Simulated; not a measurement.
## Ba3Na: how the energy converges with the cutoff

Ba3Na, P1, a = 6.226 Å, b = 6.262 Å, c = 6.285 Å, α, β, γ = 90.6°, 91.9°, 89.5°. The program: PBE, PAW, cutoff varied, Γ-centred 6×6×6 mesh on 4 atoms, Gaussian smearing 0.10 eV; no spin polarisation. Single points at one geometry with displaced atoms, the cutoff alone changed; ΔE is the energy at zero smearing over the run at 420 eV. The runs up to 350 eV lie under the cutoff recommended for these PAW datasets.

| cutoff (eV) | ΔE (meV/atom) |
| --- | --- |
| 200 | ? |
| 250 | 173.86 |
| 300 | 19.91 |
| 350 | 1.16 |

Q: Assume ΔE falls exponentially with the cutoff, fit y = ln ΔE against x, the cutoff in eV, to the other rows, and predict the missing value.

A: y = 5.158, 2.991, 0.148. Means x = 300.0, y = 2.7657; Σ(Δx)² = 5000, ΣΔxΔy = -250.5; the slope is their ratio. y = 17.80 − 0.05010 x, a factor of ten per 46 eV. At 200 eV this gives ΔE = 2392.27 meV/atom. The run gave 1103.04, a ratio of 2.17. Between neighbouring rows the decay runs from a factor of ten per 40 eV to one per 62 eV, so one exponential is only a rough guide.

1 further run of this set didn't finish or converge.

Time and hardware: 5 of the runs behind this (PBE single point; inputs of 4 atoms) took 12 to 36 s of wall time each (median 21 s), on 2 threads (processor not recorded). The program was a development build.
